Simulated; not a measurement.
Input file of a DFT run on CrB2 with the program:

```yaml
crystal:
  lattice:
    - [2.981591761, 0.0, 0.0]
    - [-2.981591761, 5.1642684174, 0.0]
    - [0.0, 0.0, 3.0545058902]
  atoms:
    - { symbol: Cr, position: [1.0, 0.0, 0.0], spin: 2.1 }
    - { symbol: B, position: [0.3333333333, 0.3333333333, 0.5] }
    - { symbol: B, position: [0.6666666667, 0.1666666667, 0.5] }
    - { symbol: Cr, position: [1.0, 0.5, 0.0], spin: -2.1 }
    - { symbol: B, position: [0.3333333333, 0.8333333333, 0.5] }
    - { symbol: B, position: [0.6666666667, 0.6666666667, 0.5] }
basis:
  ecutwfc: 500
  ecutrho_ratio: 4
kpoints:
  mp_grid: { grid: [14, 7, 12] }
hamiltonian:
  xc: r2scan
scf:
  occupations: { method: gaussian, width: 0.05 }
output:
  forces: true
  stress: true
  eigenvalues: true
  populations: true
magnetization:
  spin_polarized: true
relax:
  f_tol: 0.01
  max_steps: 40
  cell: { stress_tol: 0.1, fix: [volume] }
checkpoint:
  read: start.run
```

Launched as:
```sh
dft run input.yaml --threads 4 --pin off --max-ram 7168MiB --backend cpu --events-out ev --progress --plain --runs-dir out
```

The folder start.run holds the converged state of an earlier run on the same cell; the run starts from that state's density and uses only the symmetry operations that the state has.

The chain of runs began from a cell as deposited in COD, expanded in volume.

The output:

```
Pseudopotentials: kind: paw
Pseudopotential: Cr, paw, valence charge 14, recommended cutoff 500 eV (meta_gga), Cr.paw
Pseudopotential: B, paw, valence charge 3, recommended cutoff 500 eV (meta_gga), B.paw
Crystal: 6 atoms, lattice volume = 47.032 Å³
Basis set: ecut = 500 eV, 1207 PW (Γ), exchange–correlation on 96×180×96 points (64 copies of the dense FFT grid, shifted against one another)
Bands: 29, of which v1, the nominal top of the filled ones, is band 20 counted from 1 (19 counted from 0)
Symmetry: 8 space group operations
Space group: Pmmm (ITA 47), of the structure as read, at distance tolerance 3.6e-5 Å
Magnetic group: BNS 47.255 (UNI 353), of the structure as read, at distance tolerance 3.6e-5 Å
k-points: 224 of 1176
Initial density: read from a saved state, or passed on in memory by an earlier SCF of this step, an earlier step, the calling program or the single point that the run made first
Stability of the state it starts from, as read at its close in the collinear treatment: not read, because the mixer in use, unlike msr1, does not test its closes by its own steps (another_mixer); its run was given moments
Starting moments: Σ|m| = 4.2 μB on 2 of 6 sites; this step starts from the density that it was given
Initial wavefunctions: pseudopotential atomic-orbital guess
Functional: x = r2scan, c = r2scan; τ floored in thin density (d = 2e-4 eV/Å³)
iter 1 solved again at ethr=4.91e-8 eV; its pass at ethr=3.10e-3 eV (dr2=1.96e-5 eV) is discarded
```

SCF trace (energy estimate counted from the last row; the run made several SCF loops, for ionic steps, more bands or searches for a lower state, numbered loop.iteration):
```tsv
iteration	ΔE (eV)	density residual (eV)
1.1	0.015	2.43e-9
1.2	0.015	7.63e-10
2.1	4.0e-03	3.48e-3
2.2	8.0e-04	7.82e-4
2.3	7.1e-04	3.26e-4
2.4	6.3e-04	4.59e-5
2.5	6.1e-04	5.59e-6
2.6	6.1e-04	5.42e-7
3.1	1.8e-04	9.38e-5
3.2	1.7e-04	4.79e-5
3.3	1.7e-04	1.64e-5
3.4	1.8e-04	3.26e-7
3.5	1.8e-04	1.50e-7
…	…	…
6.3	9.0e-06	9.11e-9
6.4	0.000	7.40e-10
6.5	0.000	4.27e-10
6.6	0.000	1.84e-10
```

```
SCF converged after 6 iterations
Magnetization: 0.0000 μB (20.0000 up, 20.0000 down)
Absolute magnetization: 4.4996 μB (∫|ρ↑−ρ↓|, with the PAW one-centre terms)
Per-site moments (μB) at R_I (Å): [(1.92046, 0.94881), (0.00881, 0.70099), (-0.00881, 0.70099), (-1.92045, 0.94881), (-0.00881, 0.70099), (0.00881, 0.70099)]
Free energy (F): -7393.748547 eV
E sigma→0 (E₀):  -7393.747295 eV
Entropy (-TS):   -0.002503 eV (-0.417 meV/atom)
Fermi energy:    16.447258 eV
--- Forces (eV/Å), atoms counted from 1 ---
  atom   1  Cr     0.00000000     0.00000000     0.00000000
  atom   2  B      0.00000000     0.00212627     0.00000000
  atom   3  B      0.00000000    -0.00218286     0.00000000
  atom   4  Cr     0.00000000     0.00000000     0.00000000
  atom   5  B      0.00000000     0.00218286     0.00000000
  atom   6  B      0.00000000    -0.00212627     0.00000000
--- Stress (GPa, compression-positive) ---
       -0.573947       0.000000       0.000000
        0.000000      -0.473657       0.000000
        0.000000       0.000000      -0.507853
  P = ⅓ Tr σ = -0.5185 GPa (-5.185 kbar)
--- Band table (eV; the first three rows and the last of 448) ---
  k-point 0 ↑: bands = ["-59.5699", "-56.8283", "-29.8336", "-29.7699", "-29.5920", "-27.0445", "-27.0391", "-26.8506", "0.8392", "5.5158", "5.5181", "12.1072", "12.1621", "12.3280", "12.6459", "12.7772", "13.4286", "13.9965", "15.6739", "16.6155", "16.9541", "17.2810", "17.7903", "19.4119", "19.7378", "19.9891", "21.9163", "22.1198", "22.8661"]
  k-point 1 ↑: bands = ["-59.5694", "-56.8278", "-29.8329", "-29.7759", "-29.5914", "-27.0459", "-27.0436", "-26.8499", "0.9377", "5.5157", "5.6138", "11.8420", "12.0167", "12.2942", "12.5459", "12.7230", "13.2642", "14.4590", "15.7652", "16.4314", "16.9393", "17.2451", "17.7534", "19.1329", "19.6154", "20.0430", "22.0717", "22.2288", "22.4211"]
  k-point 2 ↑: bands = ["-59.5683", "-56.8266", "-29.8311", "-29.7922", "-29.5898", "-27.0645", "-27.0413", "-26.8479", "1.2253", "5.5152", "5.8911", "10.8105", "11.6777", "12.2018", "12.4603", "12.9512", "13.3873", "14.8482", "15.7637", "15.9950", "16.8808", "17.4339", "17.7311", "18.5571", "19.2847", "20.0895", "21.0821", "23.0288", "23.1895"]
  k-point 223 ↓: bands = ["-59.5543", "-56.8111", "-29.8435", "-29.8092", "-29.6932", "-27.1201", "-27.0215", "-26.9675", "5.2663", "5.3042", "8.1820", "8.3324", "9.9803", "10.0575", "10.6160", "11.0042", "11.9972", "13.0554", "15.2239", "16.4016", "17.9015", "18.6987", "18.7783", "19.2414", "19.5450", "20.0955", "20.2614", "21.7001", "23.3967"]
--- Relaxed structure (5 steps of the walk, 4 accepted, 1 SCFs on fresh bases) ---
  F+E_penalty+E_count = -7393.74854660 eV   max|allowed force component| = 2.183e-3 eV/Å   (the final SCF, on the basis selected at the relaxed cell)
  cell:  # Å, volume = 47.0325 Å³
    - [2.98240, 0.0, 0.0]
    - [-2.98240, 5.11203, 0.0]
    - [0.0, 0.0, 3.08489]
  atoms:
    - { symbol: Cr, position: [1.0, 0.00000, 0.0] }
    - { symbol: B, position: [0.33379, 0.33379, 0.5] }
    - { symbol: B, position: [0.66621, 0.16621, 0.5] }
    - { symbol: Cr, position: [1.0, 0.50000, 0.0] }
    - { symbol: B, position: [0.33379, 0.83379, 0.5] }
    - { symbol: B, position: [0.66621, 0.66621, 0.5] }
--- Löwdin populations: 6 sites ---
  site symbol       q [e]    m [muB]
     0     Cr     13.1967     2.1550
     1      B      3.3792     0.0267
     2      B      3.3792    -0.0267
     3     Cr     13.1967    -2.1550
     4      B      3.3792    -0.0267
     5      B      3.3792     0.0267
```

In short (r²SCAN): energy lowered by 2.5 meV/atom, pressure -0.5 GPa, gap on the mesh zero (metallic), site spin moments Cr 1.92, -1.92 μB.

Run time: 120 s on 4 threads of Arm Neoverse V1 (shared host), peak memory 0.96 GiB.

Site moments are of spin, integrated over atomic spheres.
